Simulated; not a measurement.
## Relaxation: LiInO$_{2}$

input.yaml:

```yaml
crystal:
  lattice:
    - [0.0, 4.398227, 0.0]
    - [4.398227, 0.0, 0.0]
    - [2.199114, 2.199114, -4.695595]
  atoms:
    - { symbol: In, position: [0.0, 0.0, 0.0] }
    - { symbol: In, position: [0.75, 0.25, 0.5] }
    - { symbol: Li, position: [0.5, 0.5, 0.0] }
    - { symbol: Li, position: [0.25, 0.75, 0.5] }
    - { symbol: O, position: [0.25, 0.25, 0.5] }
    - { symbol: O, position: [0.0, 0.5, 0.0] }
    - { symbol: O, position: [0.5, 0.0, 0.0] }
    - { symbol: O, position: [0.75, 0.75, 0.5] }
  symmetry: { tolerance: 0.0003 }
kpoints:
  mp_grid: { grid: [5, 5, 5], shift: [0, 0, 0] }
magnetization:
  spin_polarized: false
scf:
  occupations: { method: methfessel_paxton, width: 5.0 }
  max_iter: 100
hamiltonian:
  pseudopotentials: { kind: paw }
  xc: pbe
basis:
  ecutwfc: 420
output:
  forces: true
  stress: true
  eigenvalues: true
relax:
  max_steps: 40
  cell: {}
```

Launch command:

```bash
dft run input.yaml --threads 1 --pin off --max-ram 2560MiB --backend cpu --events-out ev --progress --plain --runs-dir out
```

Origin of the cell: a database entry, scaled a little.

Output (shortened):

```
The last accepted step is kept in <dir> (removed where the run ends without a failure and the disk answers)
band count auto-derived: 68 (N_el = 56.0; filled up to band 28; 36 by the electrons, moments and atoms)
Pseudopotentials: kind: paw
Pseudopotential: In, paw, valence charge 13, recommended cutoff 420 eV (normal), In.paw
Pseudopotential: Li, paw, valence charge 3, recommended cutoff 420 eV (normal), Li.paw
Pseudopotential: O, paw, valence charge 6, recommended cutoff 420 eV (normal), O.paw
Functional definition: PBE
  exchange = pbe_x(kappa = kappa, mu = beta*pi^2/3)
  correlation = pbe_c(beta = beta)
Crystal: 8 atoms, lattice volume = 90.833 Å³
Basis set: ecut = 420 eV, 1775 PW (Γ), exchange–correlation on 60×60×80 points (8 copies of the dense FFT grid, shifted against one another)
Bands: 68, of which v1, the nominal top of the filled ones, is band 28 counted from 1 (27 counted from 0)
[… 9 lines left out …]
Initial density: superposition of atomic densities (neutral atoms: chi_scale 0, normalization atom), corrected by the library's trained network
Functional: x = pbe(κ = 0.804, μ = 0.219515), c = pbe(β = 0.066725)
SCF iter   1: F=—  HF=-13874.742221 eV  Δρ=1.20e-2  dr2=1.38e-1
SCF iter   2: F=—  HF=-13874.714897 eV  S|Δr|=    0.00e0  Δρ=7.06e-3  dr2=6.07e-2
SCF iter   3: F=—  HF=-13874.695364 eV  S|Δr|=    0.00e0  Δρ=1.63e-3  dr2=6.59e-3
SCF iter   4: F=—  HF=-13874.693339 eV  S|Δr|=    0.00e0  Δρ=6.14e-4  dr2=8.32e-4
SCF iter   5: F=—  HF=-13874.693128 eV  S|Δr|=    0.00e0  Δρ=2.15e-4  dr2=6.49e-5
SCF iter   6: F=—  HF=-13874.693038 eV  S|Δr|=    0.00e0  Δρ=3.90e-5  dr2=1.48e-6
SCF iter   7: F=-13874.693039 eV  HF=-13874.693038 eV  S|Δr|=    0.00e0  Δρ=8.91e-6  dr2=5.00e-8
relax step   1: F+E_penalty+E_count = -13874.693039 eV  Δ(F+E_penalty+E_count) = +0.000e0 eV  max|allowed force component| = 1.757e-1 eV/Å  Δτ_max = 0.0000 Å  P = -1.115 GPa  Ω = 90.833 Å³  ( […]
relax step   2: F+E_penalty+E_count = -13874.740606 eV  Δ(F+E_penalty+E_count) = -4.757e-2 eV  max|allowed force component| = 8.947e-2 eV/Å  Δτ_max = 0.0079 Å  P = -0.139 GPa  Ω = 89.666 Å³ […]
relax step   3: F+E_penalty+E_count = -13874.762719 eV  Δ(F+E_penalty+E_count) = -2.211e-2 eV  max|allowed force component| = 1.079e-1 eV/Å  Δτ_max = 0.0071 Å  P = +0.033 GPa  Ω = 89.317 Å³ […]
[… 3 lines left out …]
relax step   7: F+E_penalty+E_count = -13874.766522 eV  Δ(F+E_penalty+E_count) = -1.061e-3 eV  max|allowed force component| = 4.461e-5 eV/Å  Δτ_max = 0.0054 Å  P = +0.130 GPa  Ω = 88.947 Å³ […]
relax step   8: F+E_penalty+E_count = -13874.766114 eV  Δ(F+E_penalty+E_count) = +4.085e-4 eV  max|allowed force component| = 1.638e-4 eV/Å  Δτ_max = 0.0010 Å  P = +0.005 GPa  Ω = 89.066 Å³ […]
relax step   9: F+E_penalty+E_count = -13874.766024 eV  Δ(F+E_penalty+E_count) = +8.933e-5 eV  max|allowed force component| = 2.895e-4 eV/Å  Δτ_max = 0.0000 Å  P = +0.002 GPa  Ω = 89.066 Å³  stress off target by 1.98e-2 GPa […]
SCF 9 converged in 5 iterations: F = -13874.766024 eV  dr2 = 4.48e-11
basis re-selected at this cell: Δ(F+E_penalty+E_count) = +8.933e-5 eV, ΔP = -0.003 GPa vs the last step (what re-selecting the basis moved, of the pressure what is left beyond the Pulay corre […]
SCF converged after 5 iterations
Stability not checked: this state was not tested for a lower state beside it, because cold or Methfessel-Paxton smearing, or corrected tetrahedra, fill the levels in a way that the test cannot read (fill_not_monotonic; […]
Free energy (F): -13874.766024 eV
Harris-Foulkes:  -13874.766024 eV  (|F-HF|=8.00e-11)
Internal energy: -13880.173882 eV  (E = F + TS)
E sigma→0 (E₀):  -13876.117989 eV
[… 24 lines left out …]
  atom   6  O     -0.000000    -0.000000     0.000290
  atom   7  O      0.000000     0.000000    -0.000290
  atom   8  O      0.000000     0.000000    -0.000290
  max |Σ_I F_I| component: 9.22e-19 eV/Å
--- Stress (GPa, compression-positive) ---
        0.012712      -0.000000       0.000000
       -0.000000       0.012712       0.000000
        0.000000       0.000000      -0.019761
  P = ⅓ Tr σ = 0.0019 GPa (0.019 kbar)
--- Relaxed structure (7 steps of the walk, 7 accepted, 2 SCFs on fresh bases) ---
  F+E_penalty+E_count = -13874.766024 eV   max|allowed force component| = 2.895e-4 eV/Å   (the final SCF, on the basis selected at the relaxed cell)
```

Q: Why shouldn't this run be trusted?

A: It holds a smearing of electronvolts: `scf.occupations` typed as { method: methfessel_paxton, width: 5.0 }. The calculation finished and met its thresholds. Its numbers aren't properties of the system.

Time: 72 s of wall time on 1 CPU thread(s) of a shared host, from the program's own first density.
